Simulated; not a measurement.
## Frozen normal mode in InGaN$_{2}$

These are results of an electronic-structure code, DFT PBEsol, scalar-relativistic, plane waves, PAW, not measurements. Settings: plane waves to 420 eV, k-mesh 12×12×4 (Γ-centred), Gaussian smearing 0.03 eV. No spin polarisation. Energies are free energies at this smearing, counted from the undisturbed cell; pressure is positive in compression.

Reference structure (relaxed at this level; it needn't be the usual structure):

```
CELL_PARAMETERS angstrom
3.35356 0.00000 0.00000
-1.67678 2.90426 0.00000
0.00000 0.00000 10.99943
ATOMIC_POSITIONS crystal
In 0.00000 0.00000 0.49856
In 0.00000 0.00000 0.99856
Ga 0.66667 0.33333 0.24796
Ga 0.66667 0.33333 0.74796
N 0.66667 0.33333 0.07300
N 0.66667 0.33333 0.57300
N 0.00000 0.00000 0.30128
N 0.00000 0.00000 0.80128
```

A zone-centre mode of this cell is frozen in: each atom moves by x times its row below, so x is the largest displacement.
```
atom ux uy uz
 In1  0.000  0.000  -0.688
 In2  0.000  0.000  -0.688
 Ga3  0.000  0.000   1.000
 Ga4  0.000  0.000   1.000
  N5  0.000  0.000   0.465
  N6  0.000  0.000   0.465
  N7  0.000  0.000   0.195
  N8  0.000  0.000   0.195
```

Problem. Over the sampled range (-0.2000 to 0.2000), is the undisturbed cell the lowest point?

Solution. Yes, every other sampled point lies higher. The harmonic wavenumber of this mode is 275 cm⁻¹ (no LO–TO term).

Problem. Does the gap on the k-mesh survive along the scan?

Solution. It is 0.31 eV in the undisturbed cell and reads zero at x (Å) = 0.1000, 0.1500, 0.1750, 0.2000. Where the gap reads zero the k-mesh, chosen for the insulator, is on the coarse side.

The scan:

```
  x (Å)  ΔE (meV/cell)
-0.2000         1336.3
-0.1500          762.9
-0.1000          344.1
-0.0500           87.3
 0.0000            0.0
 0.0500           89.7
 0.1000          363.6
 0.1500          829.8
 0.1750         1137.7
 0.2000         1496.1
```

Cost: 10 runs of about 6.1 core-minutes in all, on Arm Neoverse V1 (shared hosts).